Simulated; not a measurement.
# Ta3Sb (Pm-3n): equation of state

One table from this session's results is given with a row withheld; the runs are named, their logs left out.

Program: an electronic-structure code. Level of theory: DFT r²SCAN, scalar-relativistic, plane waves, PAW. These are calculated values, not measurements.

## The structure to begin with

It takes space group Pm-3n (No. 223, cubic). Conventional cell: a = 5.269 Å, b = 5.269 Å, c = 5.269 Å, α = 90.00°, β = 90.00°, γ = 90.00°. Ta (site symmetry -4m2) is surrounded by 2 Ta at 2.63 Å and 4 Sb at 2.95 Å. Around Sb (site symmetry m-3) lie 12 Ta at 2.95 Å.

Coordinates:

```xyz
8
Lattice="5.2688 0.0000 0.0000 0.0000 5.2688 0.0000 0.0000 0.0000 5.2688" Properties=species:S:1:pos:R:3 pbc="T T T"
Ta    1.3172    0.0000    2.6344
Ta    2.6344    3.9516    0.0000
Ta    3.9516    0.0000    2.6344
Ta    2.6344    1.3172    0.0000
Ta    0.0000    2.6344    3.9516
Ta    0.0000    2.6344    1.3172
Sb    0.0000    0.0000    0.0000
Sb    2.6344    2.6344    2.6344
```

This cell comes from an earlier session at r²SCAN: 18.283 Å³/atom at 0.00 GPa, on a 6×6×6 mesh.

Volume factors to run: 0.980, 1.020, 0.960, 1.040.

The first run:

The input, input.yaml:

```yaml
crystal:
  lattice:
    - [5.233427746, 0.0, 0.0]
    - [0.0, 5.233427746, 0.0]
    - [0.0, 0.0, 5.233427746]
  atoms:
    - { symbol: Ta, position: [0.25, 0.0, 0.5] }
    - { symbol: Ta, position: [0.5, 0.75, 0.0] }
    - { symbol: Ta, position: [0.75, 0.0, 0.5] }
    - { symbol: Ta, position: [0.5, 0.25, 0.0] }
    - { symbol: Ta, position: [0.0, 0.5, 0.75] }
    - { symbol: Ta, position: [0.0, 0.5, 0.25] }
    - { symbol: Sb, position: [0.0, 0.0, 0.0] }
    - { symbol: Sb, position: [0.5, 0.5, 0.5] }
basis:
  ecutwfc: 500
  ecutrho_ratio: 4
kpoints:
  mp_grid: { grid: [6, 6, 6] }
hamiltonian:
  xc: r2scan
scf:
  occupations: { method: gaussian, width: 0.05 }
output:
  forces: true
  stress: true
  eigenvalues: true
```

On the command line:

```console
dft run input.yaml --threads 4 --pin off --max-ram 10240MiB --backend cpu --events-out ev --progress --plain --runs-dir out
```

Among the steps run: At 0.980 of the relaxed volume; Volume × 1.020; Scaling the volume by 0.960; At 1.040 of the relaxed volume.

One table of the session follows, with a row left open; its other results are not shown here.

It belongs to the step «The fit». 

```
volume (Å³/atom)  energy (meV/atom)  pressure (GPa)
          17.551              19.62            8.90
          17.917               4.74            4.22
          18.283               0.00            0.00
          18.648                  ?               ?
          19.014              17.04           -7.22
```

Q: Estimate the row for volume (Å³/atom) = 18.648 from the others.

Worked estimate for «energy (meV/atom)». A straight line through the neighbours (18.283, 0.00) and (19.014, 17.04) gives 0.00 + (17.04 − 0.00) × (18.648 − 18.283) / (19.014 − 18.283) = 8.51; a parabola fitted to 3 rows on both sides gives 4.09.

**Answer.** energy (meV/atom): 4.40; pressure (GPa): -3.80. In «energy (meV/atom)» the line misses by +4.11 and the parabola by -0.31.

Timing: 5 of the runs behind this (r2SCAN single point; inputs of 8 atoms) took 9.3 to 74 s of wall time each (median 9.4 s), on 4 threads of Intel Xeon at 2.7 GHz. The hosts were shared with other jobs. The program was a development build.
